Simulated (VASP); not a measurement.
PdPt:

```
Pt Pd
1.0
     1.38340    0.79871    4.56037
    -1.38340    0.79871    4.56037
     0.00000   -1.59741    4.56037
Pt Pd
1 1
Direct
  0.50000 0.50000 0.50000
  0.00000 0.00000 0.00000
```

The cell comes from a database or a generator and needn't be the stable form of this composition.

| Property | Result |
| --- | --- |
| Program | VASP 6.6.1 |
| Task | relaxation of cell and atoms |
| Functional | PBE |
| Potentials or basis | VASP PAW PBE potentials, release 64 (Pt, Pd) |
| Cutoff | 600 eV |
| k mesh | 11 × 11 × 11 |
| Occupations | fermi-dirac, width 0.05 eV |
| Spin | no spin polarisation |

At the start: pressure 4.0 GPa; volume 15.12 Å³/atom.

Question: Where does the relaxation end?

Answer: Over 9 steps the energy falls by 3.6 meV/atom and the volume is 15.39 Å³/atom (+1.8 %); space group R-3m (No. 166, to 0.05 Å).

Step by step:
```tsv
step	energy change (eV)	largest force (eV/Å)	pressure (GPa)	volume (Å³)
1	0.0000	0.0000	3.95	30.23
2	0.0173	0.0000	-6.76	31.89
3	-0.0069	0.0000	-0.11	30.80
4	-0.0069	0.0000	-0.04	30.79
5	-0.0072	0.0000	0.02	30.77
6	-0.0073	0.0000	0.06	30.77
7	-0.0073	0.0000	0.06	30.77
8	-0.0073	0.0000	-0.09	30.79
9	-0.0073	0.0000	0.01	30.77
```

Final structure:
```
Pt Pd
1.0
     1.39531    0.80558    4.56291
    -1.39531    0.80558    4.56291
     0.00000   -1.61116    4.56291
Pt Pd
1 1
Direct
  0.50000 0.50000 0.50000
  0.00000 0.00000 0.00000
```

Run time: the PBE cell relaxation behind this (2 atoms in its input) needed 19 min on one MPI rank of Intel Xeon Platinum 8488C (Sapphire Rapids). The command was `mpirun -np 1 vasp_std > vasp.out`. The host was shared, so the time is rough.
